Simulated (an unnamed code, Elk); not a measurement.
## Bonding profile in BeCo

```
Be Co
1.0
     2.60600    0.00000    0.00000
     0.00000    2.60600    0.00000
     0.00000    0.00000    2.60600
Be Co
1 1
Direct
  0.00000 0.00000 0.00000
  0.50000 0.50000 0.50000
```

Atoms are numbered in the order listed.

The geometry is COD entry 9008806, unchecked; take it as a test cell.

Runs of this kind can end on a higher state of the open shell or of the magnetic order, so this needn't be the ground state of the method.

The calculation used DFT, PBE, all-electron APW+lo, Dirac cores, scalar-relativistic bands (Elk 11.2.3 with local patches).

The runs use a Γ-centred 11×11×11 k mesh, Fermi–Dirac smearing of 0.0272 eV, R·Kmax = 8 on the mean sphere radius, lmax = 10, spin-polarised from start moments Co2 up, ending with a cell moment of 0.40 μB; the unnamed code's LAPW agrees with Elk's plain run of this crystal in finding no gap and within 0.2 μB a magnetic atom in the moment (where the two part, Elk's levels and gaps are left out).

The line runs from the nucleus of Co2 to its nearest neighbour, Be1 or a periodic image of it, 2.257 Å away.

Sphere radii: Be 1.68, Co 2.23 bohr.

The ELF can kink where the line crosses a sphere's surface.

Rows next to the minimum are withheld:

| x (Å) | density (e/Å³) | ELF | spin density (μB/Å³) |
| --- | --- | --- | --- |
| 0.077 | 879 | 0.67 | 0.506 |
| 0.191 | 65.9 | 0.22 | 1.22 |
| 0.306 | 29.3 | 0.66 | 0.847 |
| 0.421 | 14.7 | 0.80 | 0.437 |
| 0.536 | 6.17 | 0.70 | 0.21 |
| 0.650 | 2.6 | 0.49 | 0.101 |
| 0.765 | 1.23 | 0.30 | 0.0487 |
| 0.880 | 0.692 | 0.21 | 0.0232 |
| 0.995 | 0.468 | 0.21 | 0.0103 |
| 1.109 | 0.369 | 0.27 | 0.00326 |
| 1.224 | 0.327 | 0.38 | -0.000444 |
| 1.913 | 1.96 | 0.61 | -0.00452 |
| 2.027 | 8.64 | 0.99 | -0.00464 |
| 2.142 | 43.2 | 1.00 | -0.0154 |

**Question.** Where is the density lowest on the line, and how low?

**Answer.** 0.29 e/Å³, about 1.53 Å from Co2, where the ELF is 0.21.

Wall time of the runs with 2 atoms in the input: unnamed code, 40 s on one thread (processor not recorded). The unnamed code was a development build.
